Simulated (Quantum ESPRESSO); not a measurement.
# GaGeTe (R-3m) in Quantum ESPRESSO: band structure with PBEsol

Aim: the band structure of GaGeTe with PBEsol.

All numbers are computed with Quantum ESPRESSO 7.5; they aren't measurements. Logs are shortened: lines on timing, memory, paths and dates and some standing lists are left out, and cuts for length are marked.

## (1) Starting point

It takes space group R-3m (No. 166, trigonal). Conventional cell: a = 4.072 Å, b = 4.072 Å, c = 36.015 Å, α = 90.00°, β = 90.00°, γ = 120.00°. Around Te (site symmetry 3m) lie 3 Ga at 2.67 Å. Ge (site symmetry 3m) is surrounded by 1 Ga at 2.44 Å and 3 Ge at 2.48 Å. Ga (site symmetry 3m) is surrounded by 1 Ge at 2.44 Å and 3 Te at 2.67 Å.

The cell is a database's computed one.

## (2) Band structure, PBEsol

pw.in

```
&CONTROL
  calculation = 'scf'
  prefix = 'pwscf'
  outdir = './tmp'
  pseudo_dir = './pseudo'
  tprnfor = .true.
  tstress = .true.
  disk_io = 'low'
/
&SYSTEM
  ibrav = 0
  celldm(1) = 8
  nat = 6
  ntyp = 3
  ecutwfc = 56
  ecutrho = 448
  nbnd = 51
  occupations = 'smearing'
  smearing = 'fd'
  degauss = 0.00367493
/
&ELECTRONS
  conv_thr = 1.2d-09
  electron_maxstep = 120
  mixing_beta = 0.5
/
ATOMIC_SPECIES
Te   127.6000 te_pbesol_v1.uspp.F.UPF
Ge    72.6300 ge_pbesol_v1.4.uspp.F.UPF
Ga    69.7230 ga_pbesol_v1.4.uspp.F.UPF
CELL_PARAMETERS alat
  0.4809547974547   0.2776793817788   2.8357485934897
 -0.4809547974547   0.2776793817788   2.8357485934897
  0.0000000000000  -0.5553587635577   2.8357485934897
ATOMIC_POSITIONS crystal
Te     0.8863652500    0.8863652500    0.8863652500
Te     0.1136347500    0.1136347500    0.1136347500
Ge     0.6777631300    0.6777631300    0.6777631300
Ge     0.3222368700    0.3222368700    0.3222368700
Ga     0.7454070300    0.7454070300    0.7454070300
Ga     0.2545929700    0.2545929700    0.2545929700
K_POINTS automatic
8 8 8 0 0 0
```

bands.in

```
&CONTROL
  calculation = 'bands'
  prefix = 'pwscf'
  outdir = './tmp'
  pseudo_dir = './pseudo'
  disk_io = 'low'
  verbosity = 'high'
/
&SYSTEM
  ibrav = 0
  celldm(1) = 8
  nat = 6
  ntyp = 3
  ecutwfc = 56
  ecutrho = 448
  nbnd = 51
  occupations = 'smearing'
  smearing = 'fd'
  degauss = 0.00367493
/
&ELECTRONS
  conv_thr = 1d-08
  electron_maxstep = 120
  mixing_beta = 0.5
  diago_full_acc = .true.
  startingwfc = 'random'
/
ATOMIC_SPECIES
Te   127.6000 te_pbesol_v1.uspp.F.UPF
Ge    72.6300 ge_pbesol_v1.4.uspp.F.UPF
Ga    69.7230 ga_pbesol_v1.4.uspp.F.UPF
CELL_PARAMETERS alat
  0.4809547974547   0.2776793817788   2.8357485934897
 -0.4809547974547   0.2776793817788   2.8357485934897
  0.0000000000000  -0.5553587635577   2.8357485934897
ATOMIC_POSITIONS crystal
Te     0.8863652500    0.8863652500    0.8863652500
Te     0.1136347500    0.1136347500    0.1136347500
Ge     0.6777631300    0.6777631300    0.6777631300
Ge     0.3222368700    0.3222368700    0.3222368700
Ga     0.7454070300    0.7454070300    0.7454070300
Ga     0.2545929700    0.2545929700    0.2545929700
K_POINTS crystal
60
 0.0000000000  0.0000000000  0.0000000000 1
 0.0555555556  0.0000000000  0.0000000000 1
 0.1111111111  0.0000000000  0.0000000000 1
 0.1666666667  0.0000000000  0.0000000000 1
 0.2222222222  0.0000000000  0.0000000000 1
 0.2777777778  0.0000000000  0.0000000000 1
 0.3333333333  0.0000000000  0.0000000000 1
 0.3888888889  0.0000000000  0.0000000000 1
 0.4444444444  0.0000000000  0.0000000000 1
 0.5000000000  0.0000000000  0.0000000000 1
 0.5000000000  0.0346118034 -0.0346118034 1
 0.5000000000  0.0692236067 -0.0692236067 1
 0.5000000000  0.1038354101 -0.1038354101 1
 0.5000000000  0.1384472135 -0.1384472135 1
 0.5000000000  0.1730590168 -0.1730590168 1
 0.8269409832  0.5000000000  0.1730590168 1
 0.7942468848  0.5000000000  0.2057531152 1
 0.7615527865  0.5000000000  0.2384472135 1
 0.7288586882  0.5000000000  0.2711413118 1
 0.6961645899  0.5000000000  0.3038354101 1
 0.6634704916  0.5000000000  0.3365295084 1
 0.6307763933  0.5000000000  0.3692236067 1
 0.5980822949  0.5000000000  0.4019177051 1
 0.5653881966  0.5000000000  0.4346118034 1
 0.5326940983  0.5000000000  0.4673059017 1
 0.5000000000  0.5000000000  0.5000000000 1
 0.2500000000  0.2500000000  0.2500000000 1
 0.0000000000  0.0000000000  0.0000000000 1
 0.0280441257  0.0000000000 -0.0280441257 1
 0.0560882514  0.0000000000 -0.0560882514 1
 0.0841323771  0.0000000000 -0.0841323771 1
 0.1121765028  0.0000000000 -0.1121765028 1
 0.1402206285  0.0000000000 -0.1402206285 1
 0.1682647542  0.0000000000 -0.1682647542 1
 0.1963088799  0.0000000000 -0.1963088799 1
 0.2243530056  0.0000000000 -0.2243530056 1
 0.2523971313  0.0000000000 -0.2523971313 1
 0.2804412570  0.0000000000 -0.2804412570 1
 0.3084853827  0.0000000000 -0.3084853827 1
 0.3365295084  0.0000000000 -0.3365295084 1
 0.6634704916  0.3365295084  0.0000000000 1
 0.6307763933  0.3692236067  0.0000000000 1
 0.5980822949  0.4019177051  0.0000000000 1
 0.5653881966  0.4346118034  0.0000000000 1
 0.5326940983  0.4673059017  0.0000000000 1
 0.5000000000  0.5000000000  0.0000000000 1
 0.6634704916  0.6634704916  0.1730590168 1
 0.6486095378  0.6486095378  0.2027809244 1
 0.6337485840  0.6337485840  0.2325028320 1
 0.6188876302  0.6188876302  0.2622247395 1
 0.6040266765  0.6040266765  0.2919466471 1
 0.5891657227  0.5891657227  0.3216685546 1
 0.5743047689  0.5743047689  0.3513904622 1
 0.5594438151  0.5594438151  0.3811123698 1
 0.5445828613  0.5445828613  0.4108342773 1
 0.5297219076  0.5297219076  0.4405561849 1
 0.5148609538  0.5148609538  0.4702780924 1
 0.5000000000  0.5000000000  0.5000000000 1
 0.5000000000  0.0000000000  0.0000000000 1
 0.8269409832  0.3365295084  0.3365295084 1
```

Potentials or basis: GBRV 1.5 PBEsol.

On the command line:

```sh
$ OMP_NUM_THREADS=1 mpirun -n 2 pw.x -nk 2 -in pw.in > pw.out
$ OMP_NUM_THREADS=1 mpirun -n 2 pw.x -nk 2 -in bands.in > bands.out
```

pw.out:

```text
This program is part of the open-source Quantum ESPRESSO suite
     for quantum simulation of materials; please cite
[... 13 lines left out ...]
     --------------------
     sticks:   dense  smooth     PW     G-vecs:    dense   smooth      PW
     Sum        6237    3127    967               186093    65815   11281

     Using Slab Decomposition

     bravais-lattice index     =            0
     lattice parameter (alat)  =       8.0000  a.u.
     unit-cell volume          =    1163.4208 (a.u.)^3
     number of atoms/cell      =            6
     number of atomic types    =            3
     number of electrons       =        78.00
     number of Kohn-Sham states=           51
     kinetic-energy cutoff     =      56.0000  Ry
     charge density cutoff     =     448.0000  Ry
     scf convergence threshold =      1.2E-09
     mixing beta               =       0.5000
     number of iterations used =            8  plain     mixing
     Exchange-correlation= SLA  PW   PSX  PSC
                           (   1   4  10   8   0   0   0)

     celldm(1)=   8.000000  celldm(2)=   0.000000  celldm(3)=   0.000000
     celldm(4)=   0.000000  celldm(5)=   0.000000  celldm(6)=   0.000000

     crystal axes: (cart. coord. in units of alat)
               a(1) = (   0.480955   0.277679   2.835749 )
               a(2) = (  -0.480955   0.277679   2.835749 )
               a(3) = (   0.000000  -0.555359   2.835749 )

     reciprocal axes: (cart. coord. in units 2 pi/alat)
               b(1) = (  1.039599  0.600213  0.117547 )
               b(2) = ( -1.039599  0.600213  0.117547 )
               b(3) = ( -0.000000 -1.200425  0.117547 )

     PseudoPot. # 1 for Te read from file:
     te_pbesol_v1.uspp.F.UPF
     Pseudo is Ultrasoft + core correction, Zval =  6.0
     Generated by new atomic code, or converted to UPF format
     Using radial grid of  891 points,  5 beta functions with:
                l(1) =   0
                l(2) =   0
                l(3) =   1
                l(4) =   1
                l(5) =   2
     Q(r) pseudized with  6 coefficients,  rinner =    1.800   1.800   1.800
                                                       1.800   1.800

     PseudoPot. # 2 for Ge read from file:
     ge_pbesol_v1.4.uspp.F.UPF
     Pseudo is Ultrasoft + core correction, Zval = 14.0
     Generated by new atomic code, or converted to UPF format
     Using radial grid of  873 points,  6 beta functions with:
                l(1) =   0
                l(2) =   0
                l(3) =   1
                l(4) =   1
[... 32 lines left out ...]
         4        Ge     tau(   4) = (   0.0000000  -0.0000000   2.7413483  )
         5        Ga     tau(   5) = (   0.0000000  -0.0000000   6.3413608  )
         6        Ga     tau(   6) = (   0.0000000  -0.0000000   2.1658850  )

     number of k points=    65  Fermi-Dirac smearing, width (Ry)=  0.0037
                       cart. coord. in units 2pi/alat
        k(    1) = (   0.0000000   0.0000000   0.0000000), wk =   0.0039062
        k(    2) = (  -0.0000000  -0.1500532   0.0146934), wk =   0.0234375
        k(    3) = (  -0.0000000  -0.3001063   0.0293867), wk =   0.0234375
        k(    4) = (  -0.0000000  -0.4501595   0.0440801), wk =   0.0234375
        k(    5) = (   0.0000000   0.6002126  -0.0587734), wk =   0.0117188
        k(    6) = (  -0.1299498  -0.0750266   0.0293867), wk =   0.0234375
[... 57 lines left out ...]
        k(   64) = (   0.9096489   0.3751329  -0.0587734), wk =   0.0234375
        k(   65) = (   0.0000000   0.0000000  -0.1763203), wk =   0.0039062

     Dense  grid:   186093 G-vectors     FFT dimensions: ( 160, 160, 160)

     Smooth grid:    65815 G-vectors     FFT dimensions: ( 120, 120, 120)

     Initial potential from superposition of free atoms

     starting charge      75.9980, renormalised to      78.0000
     Starting wfcs are   50 randomized atomic wfcs +    1 random wfcs

     Self-consistent Calculation

     iteration #  1     ecut=    56.00 Ry     beta= 0.50
     Davidson diagonalization with overlap
     ethr =  1.00E-02,  avg # of iterations =  5.9

     total energy              =   -1304.11240298 Ry
     estimated scf accuracy    <       9.43608156 Ry
[... 71 lines left out ...]
     iteration # 12     ecut=    56.00 Ry     beta= 0.50
     Davidson diagonalization with overlap
     ethr =  1.29E-11,  avg # of iterations =  2.2

     End of self-consistent calculation

          k = 0.0000 0.0000 0.0000 (  8197 PWs)   bands (ev):

   -88.2158 -88.2158 -88.2158 -88.2158 -88.1788 -88.1788 -18.2297 -18.2297
   -18.1668 -18.1668 -18.1230 -18.0963 -18.0126 -18.0126 -17.9876 -17.9876
    -8.7818  -8.7783  -8.7783  -8.7781  -8.7781  -8.7724  -8.7243  -8.7243
    -8.7241  -8.7241  -6.2872  -6.1014  -5.0360  -0.4430   1.0023   3.7217
     5.1172   5.1172   5.2675   5.2675   5.3465   5.7635   5.7635   6.8145
     7.5770   7.9347   9.0527   9.0527  10.0050  10.0050  10.3755  10.3755
    11.2114  11.2447  13.8145
[... 403 lines left out ...]
   -88.2158 -88.2158 -88.2158 -88.2158 -88.1788 -88.1788 -18.2669 -18.1991
   -18.1880 -18.1120 -18.1085 -18.0798 -18.0706 -18.0200 -18.0129 -17.9440
    -8.8423  -8.8421  -8.7653  -8.7650  -8.7551  -8.7534  -8.7319  -8.7314
    -8.7255  -8.7251  -4.6407  -4.6147  -2.8494  -2.1620  -0.2880  -0.2691
     2.2050   2.2959   2.4821   3.4791   3.6671   4.2673   4.4334   7.8242
     8.0498   8.9095   9.3478  10.0773  10.7302  11.4250  11.8543  12.1945
    12.7724  13.1764  13.4804

          k = 0.6497-0.0750-0.0588 (  8240 PWs)   bands (ev):

   -88.2158 -88.2158 -88.2158 -88.2158 -88.1788 -88.1788 -18.2669 -18.1991
   -18.1880 -18.1120 -18.1085 -18.0798 -18.0706 -18.0200 -18.0129 -17.9440
    -8.8424  -8.8420  -8.7653  -8.7651  -8.7551  -8.7535  -8.7318  -8.7314
    -8.7255  -8.7252  -4.6427  -4.6126  -2.8507  -2.1581  -0.3072  -0.2585
     2.1447   2.3597   2.4969   3.4970   3.8521   4.1714   4.2408   7.6759
     8.3375   9.2684   9.6091   9.6559  10.7518  10.9448  11.4214  12.3854
    12.5329  13.1986  13.7342
[... 213 lines left out ...]
   -88.2158 -88.2158 -88.2158 -88.2158 -88.1788 -88.1788 -18.2297 -18.2297
   -18.1668 -18.1668 -18.1230 -18.0963 -18.0126 -18.0126 -17.9876 -17.9876
    -8.7818  -8.7783  -8.7783  -8.7781  -8.7781  -8.7724  -8.7243  -8.7243
    -8.7241  -8.7241  -6.2148  -6.1893  -5.0117  -0.5976   1.4820   2.9555
     5.1758   5.1758   5.1943   5.1943   5.7798   5.7798   6.3892   6.6028
     7.1726   7.9061   9.0701   9.0701   9.9283   9.9283  10.4215  10.4215
    10.8640  12.0658  12.8536

     the Fermi energy is     6.4915 ev

!    total energy              =   -1309.32983270 Ry
     estimated scf accuracy    <          2.5E-10 Ry
     smearing contrib. (-TS)   =      -0.00001602 Ry
     internal energy E=F+TS    =   -1309.32981668 Ry

     The total energy is F=E-TS. E is the sum of the following terms:
     one-electron contribution =   -1449.98644311 Ry
     hartree contribution      =     762.86400213 Ry
     xc contribution           =    -239.88743853 Ry
     ewald contribution        =    -382.31993716 Ry

     convergence has been achieved in  12 iterations

     Forces acting on atoms (cartesian axes, Ry/au):

     atom    1 type  1   force =     0.00000000   -0.00000000   -0.00252198
     atom    2 type  1   force =     0.00000000   -0.00000000    0.00252198
     atom    3 type  2   force =    -0.00000000   -0.00000000   -0.00129291
     atom    4 type  2   force =    -0.00000000    0.00000000    0.00129291
     atom    5 type  3   force =    -0.00000000    0.00000000   -0.00158016
     atom    6 type  3   force =     0.00000000    0.00000000    0.00158016

     Total force =     0.004589     Total SCF correction =     0.000241

     Computing stress (Cartesian axis) and pressure

          total   stress  (Ry/bohr**3)                   (kbar)     P=       -5.41
  -0.00004357  -0.00000000   0.00000000           -6.41       -0.00        0.00
  -0.00000000  -0.00004357  -0.00000000           -0.00       -6.41       -0.00
   0.00000000  -0.00000000  -0.00002327            0.00       -0.00       -3.42

=------------------------------------------------------------------------------=
   JOB DONE.
=------------------------------------------------------------------------------=
```

Wall time 58 min (2 MPI ranks of Intel Xeon 6975P-C (Granite Rapids), shared host); peak memory 2.2 GiB.

What came out:

- Free energy: -17814.3399 eV
- Pressure: -0.5 GPa
- Largest force: 0.065 eV/Å
- Band gap on the k mesh: 0.21 eV, direct
- Band gap along the path: 0.21 eV, direct

Forces on the atoms (eV/Å):
```
Te   0.000  0.000 -0.065
Te   0.000  0.000  0.065
Ge   0.000  0.000 -0.033
Ge   0.000  0.000  0.033
Ga   0.000  0.000 -0.041
Ga   0.000  0.000  0.041
```

Stress tensor (GPa, compression positive):
```
-0.64  0.00  0.00
 0.00 -0.64  0.00
 0.00  0.00 -0.34
```

Levels at the corners of the path, in eV from the valence-band top:
```tsv
point	band 35	band 36	band 37	band 38	band 39	band 40	band 41	band 42	band 43	band 44
Γ	-1.12	-1.12	-1.04	-0.63	-0.63	0.43	1.19	1.55	2.66	2.66
L	-2.80	-2.68	-2.53	-1.88	-1.75	0.89	1.08	1.23	1.82	2.89
B1	-4.06	-2.75	-2.53	-2.33	-2.10	1.45	1.64	2.58	3.14	3.47
B	-4.06	-2.75	-2.53	-2.33	-2.10	1.45	1.64	2.58	3.14	3.47
Z	-1.19	-1.19	-0.61	-0.61	0.00	0.21	0.78	1.52	2.68	2.68
Γ	-1.12	-1.12	-1.04	-0.63	-0.63	0.43	1.19	1.55	2.66	2.66
X	-4.06	-2.68	-2.61	-2.32	-2.11	1.45	1.64	2.76	2.89	3.57
Q	-4.06	-2.68	-2.61	-2.32	-2.11	1.45	1.64	2.76	2.89	3.57
F	-2.74	-2.54	-2.42	-1.93	-1.51	0.48	1.12	1.20	1.60	3.23
P1	-2.72	-2.60	-2.45	-1.91	-1.58	0.57	1.17	1.21	1.58	3.17
Z	-1.19	-1.19	-0.61	-0.61	0.00	0.21	0.78	1.52	2.68	2.68
L	-2.80	-2.68	-2.53	-1.88	-1.75	0.89	1.08	1.23	1.82	2.89
P	-2.72	-2.60	-2.45	-1.91	-1.58	0.57	1.17	1.21	1.58	3.17
```

Caveat: some levels on the path didn't converge; spin-orbit coupling is left out, which moves the levels of the heavy elements.
